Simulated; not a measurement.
Crystal: AlAs.

```
As Al
1.0
     0.00000    2.83040    2.83040
     2.83040    0.00000    2.83040
     2.83040    2.83040    0.00000
As Al
1 1
Direct
  0.75000 0.75000 0.75000
  0.00000 0.00000 0.00000
```

Base run:

```yaml
Program: an electronic-structure code
Functional: PBEsol
Potentials_or_basis: built-in PAW
Cutoff: "420 eV (not typed: the program's choice for these potentials)"
k_mesh: 8 × 8 × 8
Occupations: gaussian, width 0.1 eV
Spin: no spin polarisation
```

Its results: band gap on the k mesh 1.33 eV, indirect (least direct gap 1.96 eV); pressure 0.5 GPa.

Question: The run is repeated on the same cell with these changes: functional from PBEsol to RPBE; occupations from gaussian, width 0.1 eV to gaussian, width 0.05 eV. What comes out?

Answer: Band gap on the k mesh 1.52 eV, indirect (least direct gap 2.19 eV); pressure 4.2 GPa.

Caveats: the PAW data sets come from PBE, with cores solved anew for the run's functional, which leaves a small shift of forces and pressure.

A k mesh can miss the band edges.

Wall times with 2 atoms in the input: PBEsol single point, 1.5 s; RPBE single point, 1.5 s. They ran on 2 threads of Arm Neoverse N1. The times give a sense of scale, and aren't a controlled comparison. The hosts were shared, and the program was a development build.
